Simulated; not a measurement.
# EuMn2P2 (P-3m1): a series of runs, part 2 of 2

## Step 3: Band structure, PBEsol+U, collinear spin, ferromagnetic start

Input file input.yaml:

```yaml
crystal:
  lattice:
    - [4.143, 0.0, 0.0]
    - [-2.0715, 3.5879432479, 0.0]
    - [0.0, 0.0, 7.034]
  atoms:
    - { symbol: Eu, position: [0.0, 0.0, 0.0], spin: 7.0 }
    - { symbol: Mn, position: [0.6666666667, 0.3333333333, 0.38], spin: 4.0 }
    - { symbol: Mn, position: [0.3333333333, 0.6666666667, 0.62], spin: 4.0 }
    - { symbol: P, position: [0.6666666667, 0.3333333333, 0.74] }
    - { symbol: P, position: [0.3333333333, 0.6666666667, 0.26] }
hamiltonian:
  xc: pbesol
  pseudopotentials: { kind: paw }
  hubbard:
    sites:
      - { species: Eu, l: f, u_eff: 1.0 }
      - { species: Mn, l: d, u_eff: 1.0 }
magnetization:
  spin_polarized: true
kpoints:
  mp_grid: { grid: [8, 8, 4] }
  band_path:
    path:
      - [[0.0, 0.0, 0.0], [0.5, 0.0, 0.0], [0.3333333333, 0.3333333333, 0.0], [0.0, 0.0, 0.0], [0.0, 0.0, 0.5], [0.5, 0.0, 0.5], [0.3333333333, 0.3333333333, 0.5], [0.0, 0.0, 0.5]]
      - [[0.5, 0.0, 0.5], [0.5, 0.0, 0.0]]
      - [[0.3333333333, 0.3333333333, 0.0], [0.3333333333, 0.3333333333, 0.5]]
    npoints: 14
scf:
  occupations: { method: fermi_dirac, width: 0.05 }
  n_extra_bands: 12
output:
  forces: true
  stress: true
  eigenvalues: true
  fatbands: false
  write_density: true
  write_potential: true
  elf: true
  volumetric_format: npy
```

Potentials or basis: built-in PAW.

Command:

```bash
dft run input.yaml --threads 2 --pin off --max-ram 5632MiB --backend cpu --events-out ev --progress --plain --runs-dir out
```

Standard output:

```text
Warning: the band count 41 (scf.n_extra_bands) hosts the net moment |M| = 15.0000 μB (N_el = 57) but caps the reachable moment at 2·n_bands − N_el = 25.0000 μB, below the 44 bands that the automatic rule leaves for it — a moment growing past the seed, or the majority channel's smearing tail, pins there with fewer empty majority states than that count leaves; raise or omit scf.n_extra_bands unless the cap is intended
Warning: RAYON_NUM_THREADS=2 ignored (pool sized by the plan → 2); use --threads N
Eu: projections on atomic orbitals take those of the free atom [Kr 4d10] 4f7 5s2 5p6 5d0 6s2, of charge +0.00 (hamiltonian.pseudopotentials.projection_atoms); the dataset's partial waves leave at most 1.0e-3 of an orbital's norm unspanned inside its sphere
Mn: projections on atomic orbitals take those of the free atom [Ne] 3s2 3p6 3d5 4s2, of charge +0.00 (hamiltonian.pseudopotentials.projection_atoms); the dataset's partial waves leave at most 9.0e-7 of an orbital's norm unspanned inside its sphere
P: projections on atomic orbitals take those of the free atom [Ne] 3s2 3p3, of charge +0.00 (hamiltonian.pseudopotentials.projection_atoms); the dataset's partial waves leave at most 1.0e-7 of an orbital's norm unspanned inside its sphere
scf.n_extra_bands = 12 over 29 filled bands (N_el = 57.0): the run solves 41 bands
[... 92 lines left out ...]
  atom   5  P     -0.00000000     0.00000000     0.27971280
  max |Σ_I F_I| component: 1.11e-16 eV/Å
--- Stress (GPa, compression-positive) ---
       -4.980520      -0.000000       0.000000
        0.000000      -4.980520      -0.000000
        0.000000      -0.000000      -4.928294
  P = ⅓ Tr σ = -4.9631 GPa (-49.631 kbar)
--- Band table (eV; the first three rows and the last of 70) ---
  k-point 0 ↑: bands = ["-71.1173", "-71.1085", "-40.0206", "-39.9927", "-39.9833", "-39.9833", "-39.9542", "-39.9542", "-30.5968", "-9.4528", "-9.2827", "-9.2827", "-1.0194", "0.1742", "5.0832", "5.7113", "5.7113", "5.8360", "5.8360", "5.9525", "6.6988", "6.6988", "7.2842", "7.3586", "7.3586", "9.4808", "9.6506", "9.6506", "9.6802", "9.6802", "9.8230", "9.8546", "9.8546", "9.9013", "11.2798", "11.4339", "11.4339", "11.4996", "12.2058", "12.7033", "12.7033"]
  k-point 1 ↑: bands = ["-71.1173", "-71.1085", "-40.0206", "-39.9927", "-39.9833", "-39.9833", "-39.9542", "-39.9542", "-30.5968", "-9.4538", "-9.2827", "-9.2827", "-0.8776", "-0.0262", "5.0895", "5.6708", "5.6708", "5.8668", "5.8668", "6.1675", "6.7365", "6.7365", "7.2721", "7.3388", "7.3388", "9.4103", "9.6214", "9.6214", "9.7753", "9.7753", "9.8100", "9.8535", "9.8535", "9.9013", "10.2667", "11.1251", "11.1251", "12.1829", "12.7998", "12.7998", "12.8592"]
  k-point 2 ↑: bands = ["-71.1173", "-71.1085", "-40.0206", "-39.9927", "-39.9833", "-39.9833", "-39.9542", "-39.9542", "-30.5968", "-9.4547", "-9.2826", "-9.2826", "-0.5933", "-0.3664", "5.0990", "5.6399", "5.6399", "5.8893", "5.8893", "6.4025", "6.7738", "6.7738", "7.2594", "7.3185", "7.3185", "9.2660", "9.6126", "9.6126", "9.7490", "9.8468", "9.8468", "9.8788", "9.8788", "9.9013", "9.9397", "10.8565", "10.8565", "12.1789", "12.8041", "12.8041", "12.9487"]
  k-point 34 ↓: bands = ["-66.7957", "-66.7943", "-35.7773", "-35.7747", "-35.7457", "-35.7165", "-35.7117", "-35.7016", "-27.5476", "-7.2609", "-7.1651", "-7.1217", "0.3432", "0.5364", "6.1884", "6.3626", "7.1268", "7.2773", "7.8098", "7.9148", "10.1619", "10.6819", "10.6825", "10.8319", "11.4097", "11.7899", "11.8900", "12.2869", "12.3714", "13.1647", "13.8404", "14.2562", "14.6958", "15.1019", "15.2948", "15.3209", "15.5252", "15.5786", "15.6570", "15.8592", "16.1081"]
Occupation matrices written to <dir>
```

Run time: 17 s. Hardware: 2 threads of Intel Xeon 6975P-C (Granite Rapids), shared host; peak memory 1 GiB.

What came out:

```yaml
Free_energy: -17883.4068 eV
Pressure: -5.0 GPa
Largest_force: 0.327 eV/Å
Band_gap_on_the_k_mesh: none (metal or under the smearing width)
Net_moment: 15.71 μB per cell
Absolute_moment: 15.96 μB per cell
Site_moments: Eu +6.74; Mn +3.95; P -0.03 μB
```

Forces in eV/Å, atoms in the order of the input:
```
Eu   0.000  0.000  0.000
Mn   0.000  0.000 -0.327
Mn   0.000  0.000  0.327
P    0.000  0.000 -0.280
P    0.000  0.000  0.280
```

Levels at the corners of the path, in eV from the Fermi level:
Spin up:
```
point  band 34  band 35  band 36  band 37  band 38  band 39  band 40  band 41
    Γ    -0.43     0.95     1.11     1.11     1.17     1.88     2.38     2.38
    M    -0.45    -0.45    -0.34    -0.30     1.53     3.53     3.59     4.75
    K    -0.46    -0.42    -0.42    -0.36     3.08     3.49     3.49     3.65
    Γ    -0.43     0.95     1.11     1.11     1.17     1.88     2.38     2.38
    A    -0.43    -0.39     0.53     0.53     1.85     2.48     2.48     2.62
    L    -0.45    -0.44     0.14     0.31     0.99     2.82     2.93     3.81
    H    -0.46    -0.43    -0.38    -0.38     2.51     2.51     3.55     4.89
    A    -0.43    -0.39     0.53     0.53     1.85     2.48     2.48     2.62
    L    -0.45    -0.44     0.14     0.31     0.99     2.82     2.93     3.81
    M    -0.45    -0.45    -0.34    -0.30     1.53     3.53     3.59     4.75
    K    -0.46    -0.42    -0.42    -0.36     3.08     3.49     3.49     3.65
    H    -0.46    -0.43    -0.38    -0.38     2.51     2.51     3.55     4.89
```
Spin down:
```
point  band 17  band 18  band 19  band 20  band 21  band 22  band 23  band 24  band 25  band 26
    Γ    -2.44    -2.27    -2.27    -2.16     0.25     0.25     1.21     1.63     1.63     1.97
    M    -2.91    -2.53    -2.50    -2.14    -0.64     0.37     0.42     0.92     1.02     1.29
    K    -3.82    -2.65    -2.43    -2.43    -0.32     0.35     0.65     0.65     1.26     1.29
    Γ    -2.44    -2.27    -2.27    -2.16     0.25     0.25     1.21     1.63     1.63     1.97
    A    -2.61    -2.61    -2.07    -2.07     0.51     0.51     1.20     1.20     1.33     1.42
    L    -2.74    -2.51    -2.27    -2.15     0.01     0.03     0.28     0.73     1.18     1.21
    H    -3.44    -3.15    -2.47    -2.47    -0.19     0.40     0.40     0.46     1.06     1.52
    A    -2.61    -2.61    -2.07    -2.07     0.51     0.51     1.20     1.20     1.33     1.42
    L    -2.74    -2.51    -2.27    -2.15     0.01     0.03     0.28     0.73     1.18     1.21
    M    -2.91    -2.53    -2.50    -2.14    -0.64     0.37     0.42     0.92     1.02     1.29
    K    -3.82    -2.65    -2.43    -2.43    -0.32     0.35     0.65     0.65     1.26     1.29
    H    -3.44    -3.15    -2.47    -2.47    -0.19     0.40     0.40     0.46     1.06     1.52
```

Eigenvalues of the final occupation matrices:
| site | spin | trace | eigenvalues |
| --- | --- | --- | --- |
| site 1 | 1 | 6.76 | 0.94 0.94 0.95 0.98 0.98 0.98 1.00 |
| site 1 | 2 | 0.02 | 0.00 0.00 0.00 0.00 0.00 0.01 0.01 |
| site 2 | 1 | 4.85 | 0.96 0.97 0.97 0.98 0.98 |
| site 2 | 2 | 0.63 | 0.07 0.07 0.13 0.18 0.18 |
| site 3 | 1 | 4.85 | 0.96 0.97 0.97 0.98 0.98 |
| site 3 | 2 | 0.63 | 0.07 0.07 0.13 0.18 0.18 |

Caveat: the magnetic or orbital state may not be the lowest; spin-orbit coupling is left out, which moves the levels of the heavy elements; only a ferromagnetic start was run, and an antiferromagnetic order may lie lower in energy; the PAW data sets come from PBE, with cores solved anew for the run's functional, which leaves a small shift of forces and pressure.

## Step 4: Band structure, PBEsol+U, collinear spin, ferromagnetic start

Changes to input.yaml since step 3:

```diff
@@ -16,4 +16,4 @@
     sites:
-      - { species: Eu, l: f, u_eff: 1.0 }
-      - { species: Mn, l: d, u_eff: 1.0 }
+      - { species: Eu, l: f, u_eff: 2.0 }
+      - { species: Mn, l: d, u_eff: 2.0 }
 magnetization:
@@ -36,5 +36 @@
   fatbands: false
-  write_density: true
-  write_potential: true
-  elf: true
-  volumetric_format: npy
```

Command:

```bash
dft run input.yaml --threads 2 --pin off --max-ram 5632MiB --backend cpu --events-out ev --progress --plain --runs-dir out
```

Wall time 15 s (2 threads of Intel Xeon 6975P-C (Granite Rapids), shared host); peak memory 1 GiB.

The run converged. Its results:

* Free energy: -17882.6894 eV
* Pressure: -2.2 GPa
* Largest force: 0.407 eV/Å
* Band gap on the k mesh: none (metal or under the smearing width)
* Net moment: 16.21 μB per cell
* Absolute moment: 16.43 μB per cell
* Site moments: Eu +6.80; Mn +4.12; P -0.02 μB

Forces on the atoms (eV/Å):
```
Eu   0.000  0.000  0.000
Mn   0.000  0.000 -0.407
Mn   0.000  0.000  0.407
P    0.000  0.000 -0.108
P    0.000  0.000  0.108
```

Stress tensor (GPa, compression positive):
```
-2.10  0.00  0.00
 0.00 -2.10  0.00
 0.00  0.00 -2.37
```

Levels at the corners of the path, in eV from the Fermi level:
Spin up:
| point | band 35 | band 36 | band 37 | band 38 | band 39 | band 40 |
| --- | --- | --- | --- | --- | --- | --- |
| Γ | 0.81 | 0.94 | 0.94 | 1.10 | 1.80 | 2.35 |
| M | -0.56 | -0.44 | -0.38 | 1.36 | 3.42 | 3.45 |
| K | -0.52 | -0.52 | -0.51 | 2.99 | 3.46 | 3.46 |
| Γ | 0.81 | 0.94 | 0.94 | 1.10 | 1.80 | 2.35 |
| A | -0.51 | 0.34 | 0.34 | 1.72 | 2.44 | 2.44 |
| L | -0.54 | 0.01 | 0.14 | 0.88 | 2.63 | 2.81 |
| H | -0.55 | -0.49 | -0.49 | 2.42 | 2.42 | 3.58 |
| A | -0.51 | 0.34 | 0.34 | 1.72 | 2.44 | 2.44 |
| L | -0.54 | 0.01 | 0.14 | 0.88 | 2.63 | 2.81 |
| M | -0.56 | -0.44 | -0.38 | 1.36 | 3.42 | 3.45 |
| K | -0.52 | -0.52 | -0.51 | 2.99 | 3.46 | 3.46 |
| H | -0.55 | -0.49 | -0.49 | 2.42 | 2.42 | 3.58 |
Spin down:
| point | band 18 | band 19 | band 20 | band 21 | band 22 | band 23 |
| --- | --- | --- | --- | --- | --- | --- |
| Γ | -2.21 | -2.21 | -2.11 | 0.48 | 0.48 | 1.36 |
| M | -2.54 | -2.51 | -2.19 | -0.57 | 0.62 | 0.62 |
| K | -2.65 | -2.45 | -2.45 | -0.12 | 0.56 | 0.82 |
| Γ | -2.21 | -2.21 | -2.11 | 0.48 | 0.48 | 1.36 |
| A | -2.56 | -2.05 | -2.05 | 0.77 | 0.77 | 1.36 |
| L | -2.56 | -2.24 | -2.12 | 0.14 | 0.16 | 0.52 |
| H | -3.24 | -2.49 | -2.49 | 0.03 | 0.56 | 0.56 |
| A | -2.56 | -2.05 | -2.05 | 0.77 | 0.77 | 1.36 |
| L | -2.56 | -2.24 | -2.12 | 0.14 | 0.16 | 0.52 |
| M | -2.54 | -2.51 | -2.19 | -0.57 | 0.62 | 0.62 |
| K | -2.65 | -2.45 | -2.45 | -0.12 | 0.56 | 0.82 |
| H | -3.24 | -2.49 | -2.49 | 0.03 | 0.56 | 0.56 |

Eigenvalues of the final occupation matrices:
```tsv
site	spin	trace	eigenvalues
site 1	1	6.83	0.95 0.95 0.97 0.99 0.99 0.99 1.00
site 1	2	0.02	0.00 0.00 0.00 0.00 0.00 0.00 0.00
site 2	1	4.89	0.97 0.98 0.98 0.98 0.98
site 2	2	0.50	0.05 0.05 0.11 0.14 0.14
site 3	1	4.89	0.97 0.98 0.98 0.98 0.98
site 3	2	0.50	0.05 0.05 0.11 0.14 0.14
```

Caveat: the magnetic or orbital state may not be the lowest; spin-orbit coupling is left out, which moves the levels of the heavy elements; only a ferromagnetic start was run, and an antiferromagnetic order may lie lower in energy; the PAW data sets come from PBE, with cores solved anew for the run's functional, which leaves a small shift of forces and pressure.

## Step 5: Band structure, PBEsol+U, collinear spin, ferromagnetic start

Changes to input.yaml since step 4:

```diff
@@ -16,4 +16,4 @@
     sites:
-      - { species: Eu, l: f, u_eff: 2.0 }
-      - { species: Mn, l: d, u_eff: 2.0 }
+      - { species: Eu, l: f, u_eff: 3.0 }
+      - { species: Mn, l: d, u_eff: 3.0 }
 magnetization:
```

Command:

```bash
dft run input.yaml --threads 2 --pin off --max-ram 5632MiB --backend cpu --events-out ev --progress --plain --runs-dir out
```

Run time: 15 s. Hardware: 2 threads of Intel Xeon 6975P-C (Granite Rapids), shared host; peak memory 1 GiB.

It converged, with:

* Free energy: -17882.1284 eV
* Pressure: 0.2 GPa
* Largest force: 0.487 eV/Å
* Band gap on the k mesh: none (metal or under the smearing width)
* Net moment: 16.59 μB per cell
* Absolute moment: 16.79 μB per cell
* Site moments: Eu +6.85; Mn +4.24; P -0.02 μB

Forces in eV/Å, atoms in the order of the input:
```
Eu   0.000  0.000  0.000
Mn   0.000  0.000 -0.487
Mn   0.000  0.000  0.487
P    0.000  0.000  0.006
P    0.000  0.000 -0.006
```

Stress tensor (GPa, compression positive):
```
 0.38  0.00  0.00
 0.00  0.38  0.00
 0.00  0.00 -0.22
```

Levels at the corners of the path, in eV from the Fermi level:
Spin up:
| point | band 34 | band 35 | band 36 | band 37 | band 38 | band 39 | band 40 | band 41 |
| --- | --- | --- | --- | --- | --- | --- | --- | --- |
| Γ | -0.65 | 0.68 | 0.79 | 0.79 | 1.03 | 1.73 | 2.24 | 2.33 |
| M | -0.69 | -0.69 | -0.58 | -0.51 | 1.21 | 3.32 | 3.33 | 4.70 |
| K | -0.72 | -0.66 | -0.66 | -0.64 | 2.89 | 3.42 | 3.42 | 3.52 |
| Γ | -0.65 | 0.68 | 0.79 | 0.79 | 1.03 | 1.73 | 2.24 | 2.33 |
| A | -0.65 | -0.63 | 0.17 | 0.17 | 1.60 | 2.40 | 2.42 | 2.42 |
| L | -0.69 | -0.68 | -0.13 | -0.02 | 0.79 | 2.46 | 2.70 | 3.71 |
| H | -0.71 | -0.67 | -0.63 | -0.63 | 2.34 | 2.34 | 3.61 | 4.52 |
| A | -0.65 | -0.63 | 0.17 | 0.17 | 1.60 | 2.40 | 2.42 | 2.42 |
| L | -0.69 | -0.68 | -0.13 | -0.02 | 0.79 | 2.46 | 2.70 | 3.71 |
| M | -0.69 | -0.69 | -0.58 | -0.51 | 1.21 | 3.32 | 3.33 | 4.70 |
| K | -0.72 | -0.66 | -0.66 | -0.64 | 2.89 | 3.42 | 3.42 | 3.52 |
| H | -0.71 | -0.67 | -0.63 | -0.63 | 2.34 | 2.34 | 3.61 | 4.52 |
Spin down:
```tsv
point	band 17	band 18	band 19	band 20	band 21	band 22	band 23	band 24
Γ	-2.42	-2.14	-2.14	-2.07	0.70	0.70	1.48	2.00
M	-2.92	-2.58	-2.49	-2.24	-0.48	0.80	0.87	1.33
K	-3.96	-2.65	-2.47	-2.47	0.12	0.75	0.99	0.99
Γ	-2.42	-2.14	-2.14	-2.07	0.70	0.70	1.48	2.00
A	-2.51	-2.51	-2.03	-2.03	1.03	1.03	1.51	1.51
L	-2.83	-2.61	-2.21	-2.09	0.22	0.33	0.75	1.13
H	-3.45	-3.32	-2.51	-2.51	0.28	0.72	0.72	0.91
A	-2.51	-2.51	-2.03	-2.03	1.03	1.03	1.51	1.51
L	-2.83	-2.61	-2.21	-2.09	0.22	0.33	0.75	1.13
M	-2.92	-2.58	-2.49	-2.24	-0.48	0.80	0.87	1.33
K	-3.96	-2.65	-2.47	-2.47	0.12	0.75	0.99	0.99
H	-3.45	-3.32	-2.51	-2.51	0.28	0.72	0.72	0.91
```

Eigenvalues of the final occupation matrices:
```csv
site,spin,trace,eigenvalues
site 1,1,6.89,0.97 0.97 0.98 0.99 0.99 0.99 1.00
site 1,2,0.02,0.00 0.00 0.00 0.00 0.00 0.00 0.00
site 2,1,4.92,0.98 0.98 0.98 0.99 0.99
site 2,2,0.40,0.04 0.04 0.10 0.11 0.11
site 3,1,4.92,0.98 0.98 0.98 0.99 0.99
site 3,2,0.40,0.04 0.04 0.10 0.11 0.11
```

Caveat: the magnetic or orbital state may not be the lowest; spin-orbit coupling is left out, which moves the levels of the heavy elements; only a ferromagnetic start was run, and an antiferromagnetic order may lie lower in energy; the PAW data sets come from PBE, with cores solved anew for the run's functional, which leaves a small shift of forces and pressure.

## Step 6: Overview

| U | gap on the mesh (eV) | pressure (GPa) | moment (μB) | largest force (eV/Å) |
| --- | --- | --- | --- | --- |
| Eu f U = 1 eV, Mn d U = 1 eV | none | -5.0 | 15.71 | 0.33 |
| Eu f U = 2 eV, Mn d U = 2 eV | none | -2.2 | 16.21 | 0.41 |
| Eu f U = 3 eV, Mn d U = 3 eV | none | 0.2 | 16.59 | 0.49 |

Alike in all rows: task band structure; level PBEsol+U; potentials or basis built-in PAW; spin collinear, ferromagnetic start; cell as given; k mesh 8 × 8 × 4; cutoff (eV) 420; smearing fermi-dirac 0.05 eV.

Every run on the cell as given and a fine mesh finds a metal.

Caveats: the magnetic or orbital state may not be the lowest; spin-orbit coupling is left out, which moves the levels of the heavy elements; only a ferromagnetic start was run, and an antiferromagnetic order may lie lower in energy; the PAW data sets come from PBE, with cores solved anew for the run's functional, which leaves a small shift of forces and pressure.

Absolute energies hang on the potentials; compare differences alone.

## Step 7: Comparison with measurements

Step 3. Against the measured gap of EuMn2P2, 0.2 eV (from transport; “Magnetic phase crossover in strongly correlated EuMn2P2”, 2022, arxiv:2209.01707), the calculated 0.00 eV is off by -0.20 eV. Spin-orbit coupling on Eu is left out. The value is that of PBEsol+U on a finite k mesh, which can miss the band edges, without temperature or zero-point motion. The run's magnetic order (collinear spin, ferromagnetic start) needn't be the measured crystal's.

Step 4. A measured gap of EuMn2P2 is 0.2 eV (from transport; “Magnetic phase crossover in strongly correlated EuMn2P2”, 2022, arxiv:2209.01707); the calculated 0.00 eV misses it by -0.20 eV. Spin-orbit coupling on Eu is left out. The value is that of PBEsol+U on a finite k mesh, which can miss the band edges, without temperature or zero-point motion. The run's magnetic order (collinear spin, ferromagnetic start) needn't be the measured crystal's.

Step 5. Measured gap of EuMn2P2: 0.2 eV (from transport; “Magnetic phase crossover in strongly correlated EuMn2P2”, 2022, arxiv:2209.01707). This calculation gives 0.00 eV (-0.20 eV). Spin-orbit coupling on Eu is left out. The value is that of PBEsol+U on a finite k mesh, which can miss the band edges, without temperature or zero-point motion. The run's magnetic order (collinear spin, ferromagnetic start) needn't be the measured crystal's.
